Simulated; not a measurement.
NaH: stiffness from a series of strains

```xyz
2
Lattice="0.0000 2.4400 2.4400 2.4400 0.0000 2.4400 2.4400 2.4400 0.0000" Properties=species:S:1:pos:R:3 pbc="T T T"
Na    0.0000    0.0000    0.0000
H     2.4400    2.4400    2.4400
```

Atoms are numbered in the order listed.

The cell is COD entry 9008680, as deposited and not checked against the literature; nothing was relaxed.

These are results of an electronic-structure code, DFT, PBEsol, all-electron LAPW, scalar-relativistic, not measurements.

Sampling and basis: a Γ-centred 9×9×9 k mesh, Fermi–Dirac smearing of 0.03 eV, basis error target 1 meV/atom, no spin polarisation.

The strain is applied along the Cartesian axes of the cell as listed (the other components stay zero). Fractional coordinates are held (clamped ions).

σ is the change of stress from the unstrained cell, whose pressure is -1.19 GPa (positive in compression); in σ tension is positive, so slopes are stress–strain coefficients at that pressure.

Only quantities that a quadratic follows smoothly over the whole series are listed; rougher ones are left out.

```
    εzz  σzz (GPa)  σxx (GPa)
-0.0200      -0.84      -0.22
-0.0100      -0.40      -0.11
 0.0000       0.00       0.00
 0.0200       0.67       0.20
```

(1) Fit the series and read off the stiffness at zero strain.

(2) One run, at εzz = 0.0100, is withheld. Predict its row.

## Answers

(1) Least-squares fits y = p0 + p1 x + p2 x² to the rows give σzz (GPa): p1 = 37.8, p2 = -210; σxx (GPa): p1 = 10.5, p2 = -23. So C11 = 38 GPa and C12 = 11 GPa, which gives B = (C11 + 2 C12)/3 = 20 GPa.

(2) The fits give 0.36, 0.10; the run gave 0.36, 0.10.

Run times: 5 timed runs behind this (inputs of 2 atoms) needed 3.8 to 4.3 s of wall time each (median 4.2 s), on one thread of Arm Neoverse V1. Launch command: `dft run input.yaml --threads 1 --pin off --max-ram 3072MiB --backend cpu --events-out ev --progress --plain --runs-dir out`. The hosts were shared, so the times are rough. The program was a development build.
